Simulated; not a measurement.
La2Ce2O7, one structure, two calculations

Cell: a Materials Project structure (computed, not necessarily an observed phase), taken as it stands.

Space group Fd-3m:1 (No. 227); a = 11.1774 Å.

```csv
site,Wyckoff,site symmetry,x,y,z
La,16c,.-3m,0.6250,0.3750,0.8750
Ce,16d,.-3m,0.3750,0.1250,0.8750
O9,8a,-43m,0.5000,0.5000,0.0000
O11,48f,2.mm,0.7806,0.5000,0.0000
```

One atom of each set is listed; the run and its k-mesh use a cell of 22 atoms with edges of 7.90, 7.90, 7.90 Å.

First run. Method: Kohn–Sham DFT, PBE, plane waves and PAW, scalar-relativistic, 420 eV cutoff, Γ-centred 4×4×4 k-points, Fermi–Dirac smearing 0.02 eV.

```
site  V_zz (10²¹ V/m²)     η
  La            -12.00  0.00
  Ce              34.2  0.00
 O11              1.49  0.63
```

Second run. The same atoms and settings, except that the functional is LDA.

Problem. Given the first result, estimate the second.

Solution. 

```json
{"site": "La", "V_zz": "-12.55", "η": "0.00", "change of V_zz": "-0.55"}
{"site": "Ce", "V_zz": "34.5", "η": "0.00", "change of V_zz": "+0.30"}
{"site": "O11", "V_zz": "1.55", "η": "0.87", "change of V_zz": "+0.06"}
```

The largest change of V_zz is on La, from -12.00 to -12.55. In per cent, |V_zz| changes by +5 on La, +1 on Ce, +4 on O (all sites that start above 0.5). Where |V_zz| stays above 0.1, η moves most on O11, from 0.63 to 0.87. Sites without a gradient aren't listed.

Without spin–orbit coupling the gradients at and beside Ce can be off by some per cent, at some sites by more.
For the second run: At this cell the LDA pressure is -6 GPa, so with LDA the cell would shrink if it were relaxed.

Of two timed runs behind this (inputs of 22 atoms), the shorter took 52 s of wall time and the longer 54 s, on one thread of Arm Neoverse V1. Launch command: `dft run input.yaml --threads 1 --pin off --max-ram 2560MiB --backend cpu --events-out ev --progress --plain --runs-dir out`. The hosts were shared, and the program was a development build.
